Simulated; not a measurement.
## Does relaxation matter for the field gradients of K2PdC4S4N4?

Start: a COD entry.

Space group P2_1/c (No. 14); a = 4.2800, b = 12.9000, c = 11.1100 Å, β = 98.20°.

| site | Wyckoff | site symmetry | x | y | z |
| --- | --- | --- | --- | --- | --- |
| K | 4e | 1 | 0.6850 | 0.8537 | 0.5299 |
| Pd | 2a | -1 | 0.0000 | 0.0000 | 0.0000 |
| C7 | 4e | 1 | 0.0340 | 0.9246 | 0.2739 |
| C11 | 4e | 1 | 0.2170 | 0.8453 | 0.7984 |
| S15 | 4e | 1 | 0.1210 | 0.8363 | 0.9358 |
| S19 | 4e | 1 | 0.7650 | 0.9066 | 0.1499 |
| N23 | 4e | 1 | 0.2740 | 0.8497 | 0.6922 |
| N27 | 4e | 1 | 0.2020 | 0.9359 | 0.3637 |

One atom of each set is listed.

Computed with an electronic-structure code: DFT, PBE, plane waves and PAW, scalar-relativistic, 420 eV cutoff, Γ-centred 7×3×3 k-points, Fermi–Dirac smearing 0.02 eV.

The largest force at the start is 5.6 eV/Å. Relaxing the ions at fixed cell moves them by 0.156 Å at most (atom 1, K) and 0.102 Å rms.

| site | moved (Å) | first shell before | first shell after | V_zz before (10²¹ V/m²) | η before |
| --- | --- | --- | --- | --- | --- |
| K | 0.156 | 5 N at 2.69–3.26 Å, 3 S at 3.34–3.61 Å; also 2 C at 3.49–3.52 Å | 5 N at 2.77–3.05 Å, 3 S at 3.33–3.64 Å; also 3 C at 3.42–3.60 Å | 1.39 | 0.87 |
| Pd | 0.000 | 4 S at 2.31–2.39 Å | 4 S at 2.34–2.36 Å | -10.14 | 0.49 |
| C7 | 0.033 | 1 N at 1.15 Å, 1 S at 1.68 Å, angle 175° | 1 N at 1.18 Å, 1 S at 1.66 Å, angle 174° | -2.92 | 0.04 |
| C11 | 0.080 | 1 N at 1.24 Å, 1 S at 1.64 Å, angle 177° | 1 N at 1.18 Å, 1 S at 1.66 Å, angle 177° | -2.60 | 0.09 |
| S15 | 0.100 | 1 C at 1.64 Å | 1 C at 1.66 Å | 19.41 | 0.67 |
| S19 | 0.070 | 1 C at 1.68 Å | 1 C at 1.66 Å | 21.7 | 0.92 |
| N23 | 0.142 | 1 C at 1.24 Å | 1 C at 1.18 Å | -3.98 | 0.83 |
| N27 | 0.107 | 1 C at 1.15 Å | 1 C at 1.18 Å | -6.01 | 0.44 |

(1) What are V_zz and η after the relaxation?

Answers

(1) 

```json
{"site": "K", "V_zz after": "-1.21", "η after": "0.77", "change of V_zz": "–"}
{"site": "Pd", "V_zz after": "-9.90", "η after": "0.35", "change of V_zz": "+0.24"}
{"site": "C7", "V_zz after": "-2.92", "η after": "0.05", "change of V_zz": "0.00"}
{"site": "C11", "V_zz after": "-2.74", "η after": "0.09", "change of V_zz": "-0.14"}
{"site": "S15", "V_zz after": "21.0", "η after": "0.71", "change of V_zz": "+1.58"}
{"site": "S19", "V_zz after": "20.6", "η after": "0.88", "change of V_zz": "-1.05"}
{"site": "N23", "V_zz after": "-5.69", "η after": "0.49", "change of V_zz": "-1.71"}
{"site": "N27", "V_zz after": "-5.22", "η after": "0.57", "change of V_zz": "+0.79"}
```

The largest change of V_zz along a kept axis is on N23, from -3.98 to -5.69. In per cent, |V_zz| changes by -2 on Pd, 0 to +5 on C, -5 to +8 on S, -13 to +43 on N (all sites that start above 0.5, bar those whose gradient vanishes or changes sign or whose main axis turns by over 40°). Where |V_zz| stays above 0.1 and the axes keep their order, η moves most on N23, from 0.83 to 0.49. On K the largest principal value lies along another axis in the second run, so the two V_zz can't be compared directly. Forces this large mark an entry whose positions are poorly determined or wrongly transcribed.

Without spin–orbit coupling (the program notes it for Pd) the gradients can shift by some per cent, and by up to a factor of two, as the program warns. With these PAW files V_zz is typically within 2 to 3 % of all-electron values, but misses above 10 % occur on Pd.
Before: The database positions are far from the calculated equilibrium, so these values describe the entry as written and may be far from the real compound's.
After: The database positions were far from equilibrium, so the relaxed structure may not be the compound's real one.

Of two timed runs behind this (inputs of 30 atoms), the shorter needed 3.6 min of wall time and the longer 13 min, on one thread of Arm Neoverse V2. Launch command: `dft run input.yaml --threads 1 --pin off --max-ram 3072MiB --backend cpu --events-out ev --progress --plain --runs-dir out`. The hosts were shared, so the times are rough. The program was a development build.
